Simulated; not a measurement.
Crystal: BaF2 (Frankdicksonite).

```
Ba F
1.0
     0.00000    3.10005    3.10005
     3.10005    0.00000    3.10005
     3.10005    3.10005    0.00000
Ba F
1 2
Direct
  0.00000 0.00000 0.00000
  0.75000 0.75000 0.75000
  0.25000 0.25000 0.25000
```

```yaml
Program: an electronic-structure code
Task: relaxation of cell and atoms
Functional: PBEsol
Dispersion: D3(BJ)
Potentials_or_basis: built-in PAW
Cutoff: "420 eV (not typed: the program's choice for these potentials)"
k_mesh: 8 × 8 × 8
Occupations: fermi-dirac, width 0.05 eV
Spin: no spin polarisation
```

At the start: volume 19.86 Å³/atom.

Question: Where does the relaxation end?

Answer: It ends after 6 steps and the volume is 18.87 Å³/atom (-5.0 %); space group Fm-3m (No. 225, to 0.05 Å).

Step by step:
```tsv
step	energy change (eV)	largest force (eV/Å)	volume (Å³)
1	0.0000	0.0000	59.58
2	-0.0335	0.0000	57.05
3	-0.0345	0.0000	56.79
4	-0.0289	0.0000	56.79
5	-0.0294	0.0000	56.62
6	-0.0290	0.0000	56.62
```

Final structure:
```
CELL_PARAMETERS angstrom
0.00000 3.04779 3.04779
3.04779 0.00000 3.04779
3.04779 3.04779 0.00000
ATOMIC_POSITIONS crystal
Ba 0.00000 0.00000 0.00000
F 0.75000 0.75000 0.75000
F 0.25000 0.25000 0.25000
```

Caveat: the plane-wave basis is chosen anew once the cell has moved, so the energies of steps on either side of that aren't comparable; the pressure holds a Pulay correction of +0.4 GPa for the finite cutoff; the PAW data sets come from PBE, with cores solved anew for the run's functional, which leaves a small shift of forces and pressure.

Timing: the PBEsol+D3(BJ) cell relaxation behind this (3 atoms in its input) needed 2.2 s (wall time) on 2 threads of AMD EPYC 9R45 (Zen 5), with a peak memory of 0.39 GiB. Launch command: `dft run input.yaml --threads 2 --pin off --max-ram 5632MiB --backend cpu --events-out ev --progress --plain --runs-dir out`. The host was shared with other jobs. The program was a development build.
